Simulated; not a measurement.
# CaPb₃: pressure against volume, fitted

```
CELL_PARAMETERS angstrom
4.89100 0.00000 0.00000
0.00000 4.89100 0.00000
0.00000 0.00000 4.89100
ATOMIC_POSITIONS crystal
Ca 0.00000 0.00000 0.00000
Pb 0.00000 0.50000 0.50000
Pb 0.50000 0.00000 0.50000
Pb 0.50000 0.50000 0.00000
```

Atoms are numbered in the order listed.

The cell is COD entry 5910096, as deposited and not checked against the literature; nothing was relaxed. It is an old determination, and later ones may differ.

Spin–orbit coupling is left out, though it moves levels of the heavy atoms by tenths of an eV or more.

Method: DFT, LDA, all-electron LAPW, scalar-relativistic.

Settings: a Γ-centred 7×7×7 k mesh, Fermi–Dirac smearing of 0.03 eV, basis error target 1 meV/atom, no spin polarisation.

The cell is scaled evenly. Fractional coordinates are held (clamped ions).

| V (Å³/atom) | P (GPa) |
| --- | --- |
| 27.495 | 0.24 |
| 28.080 | -0.73 |
| 28.665 | -1.60 |
| 28.958 | -2.00 |
| 29.250 | -2.37 |
| 29.543 | -2.72 |
| 29.835 | -3.05 |
| 30.420 | -3.66 |

Fit a third-order Birch–Murnaghan curve to the pressures.

P = (3B0/2)(y^(7/2) − y^(5/2))[1 + (3/4)(B0′ − 4)(y − 1)] with y = (V0/V)^(2/3) fits within 0.01 GPa for V0 = 27.634 Å³/atom, B0 = 47.5 GPa and B0′ = 4.61.

Predict the pressure at the withheld volume, 31.006 Å³/atom.

There y = 0.9261, so the fit gives -4.20 GPa; the run gave -4.22 GPa.

Time and hardware: 9 timed runs behind this (inputs of 4 atoms) took 28 to 70 s of wall time each (median 51 s), on one thread of Arm Neoverse V1 or Intel Xeon Platinum 8488C (Sapphire Rapids). Launch command: `dft run input.yaml --threads 1 --pin off --max-ram 4096MiB --backend cpu --events-out ev --progress --plain --runs-dir out`. The hosts were shared with other jobs. The program was a development build.
